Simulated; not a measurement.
## InGaTe2 as a host for Li

Level of theory: DFT r2SCAN, scalar-relativistic, plane waves, PAW.

Plane waves to 500 eV, a k mesh through Γ of 6×6×6 on the computed 8-atom cell and Gaussian smearing (0.01 eV); no spin polarisation for the host; each changed cell takes a mesh and smearing chosen by its own gap and starts from the host's moments or customary ones, or runs without spin. Cells and atoms are relaxed to the nearest stationary point that keeps the symmetry of their start (forces under 0.02 to 0.04 eV/Å, stress under 0.1 to 0.2 GPa); energies are at zero smearing, without zero-point or thermal terms.

Relaxed host (gap on the mesh 0.09 eV):

```xyz
8
Lattice="-4.2697 4.2697 3.3936 4.2697 -4.2697 3.3936 4.2697 4.2697 -3.3936" Properties=species:S:1:pos:R:3 pbc="T T T"
In    0.0000    0.0000    5.0903
In    0.0000    0.0000    1.6968
Ga    4.2697    0.0000    1.6968
Ga    0.0000    4.2697    1.6968
Te    5.7118    1.4420    0.0000
Te    2.8277    1.4420    3.3936
Te    1.4420    2.8277    0.0000
Te   -1.4420    2.8277    3.3936
```

Cases: (1) 4 Li in a 1×1×1 repeat of the cell, at (0.125 0.375 0.500), (0.875 0.625 0.500), (0.375 0.875 0.250), (0.625 0.125 0.750) in fractions of that repeat, 2.27 Å from the nearest atom of the relaxed host.

The table gives the energy per Li taken from Li metal (negative: uptake is favourable), the mean voltage, the swelling and the final surroundings.

```
case formula energy per Li (eV) mean voltage (V)  ΔV (%) principal strains (%) nearest host atoms of the first Li gap (eV)
   1  Li2InGaTe2               -0.36              0.36   +48.8        +33.9 +5.4 +5.4                5 (GaTe) from 2.56 Å         0
```

Each ion keeps what symmetry its start has, so a lower place off a symmetric site can be missed, above all for H.

Voltages count 1 electron per Li and hold for the ions inside the host, not for its break-up into other phases.

Relaxed structure of case 1:

```xyz
12
Lattice="-4.5007 4.5007 4.5456 4.5007 -4.5007 4.5456 4.5007 4.5007 -4.5456" Properties=species:S:1:pos:R:3 pbc="T T T"
In    4.5007    4.5007    2.2728
In    4.5007    4.5007   -2.2728
Ga    4.5007    0.0000    2.2728
Ga    0.0000    4.5007    2.2728
Te    6.0228    1.5221    0.0000
Te    2.9786    1.5221    4.5456
Te    1.5221    2.9786    0.0000
Te   -1.5221    2.9786    4.5456
Li    3.3312    1.1695    0.0000
Li    1.1695    3.3312    4.5456
Li    3.3312   -1.1695    4.5456
Li    1.1695    5.6701    0.0000
```

Spin-orbit coupling is left out. In Li2InGaTe2 a bond of the host changes by more than 0.6 Å or the volume by a third: the framework has rearranged or swollen or shrunk strongly, and the figure may no longer describe a topotactic step.

Cost: 2 runs of about 9.5 core-minutes in all, on Arm Neoverse V1 (shared hosts).